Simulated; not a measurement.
Runs of the program on NbRu. The structure is tetragonal, space group P4/mmm (No. 123). The conventional cell has a = 3.000 Å, b = 3.000 Å, c = 3.380 Å, α = 90.00°, β = 90.00°, γ = 90.00°. Ru (site symmetry 4/mmm) is surrounded by 8 Nb at 2.71 Å and 4 Ru at 3.00 Å. Around Nb (site symmetry 4/mmm) lie 8 Ru at 2.71 Å and 4 Nb at 3.00 Å.

```csv
task,level,potentials or basis,spin,U,cell,k mesh,cutoff (eV),smearing,driver,md,temperature,timestep,steps,other keys,mesh quality,gap on the mesh (eV),pressure (GPa)
single point,SVWN5,PseudoDojo standard (LDA files),off,-,as given,9 × 9 × 8,1197,gaussian 0.1 eV,-,-,-,-,-,-,not flagged,none,-0.3
single point,SVWN5,PseudoDojo LDA,off,-,as given,9 × 9 × 8,1197,gaussian 0.1 eV,chain,-,-,-,-,-,not flagged,none,-0.3
single point,PBEsol+U,JTH PAW,off,"Nb d U = 7 eV, Ru d U = 3 eV",as given,9 × 9 × 8,1800,gaussian 0.05 eV,chain,-,-,-,-,-,not flagged,none,(a)
electron localisation function,r2SCAN+D3(BJ),built-in PAW,"SOC, no magnetisation",-,as given,9 × 9 × 8,500,cold 0.1 eV,chain,-,-,-,-,scf.algorithm = direct_min; scf.mixing.preconditioner = kerker,not flagged,none,6.4
```

Q: Estimate the missing entries.

A: (a) -4.1.

Caveats: U without spin polarisation on a metal has little footing (some runs); the U is typed as a test and isn't derived for this compound (some runs); the PAW data sets were made with another functional, which shifts forces and pressure a little (some runs); pairwise dispersion overbinds metals, which lowers pressure and volume (some runs); the dispersion damping was fitted for another functional or another form of the correction (some runs).

A k mesh can miss the band edges, and rows without SOC leave out spin-orbit coupling on Nb, Ru.

A gap of «none» marks a metal or a gap under the smearing width.

Run times: 4 timed runs behind this (inputs of 2 atoms) needed 5.7 s to 2 min of wall time each, on 2 threads of Arm Neoverse V1. Of these: SVWN5 single point (2 runs), 5.7 to 6.5 s each; PBEsol+U single point, 17 s. Each time covers all that its run computed. The hosts were shared, and the program was a development build.
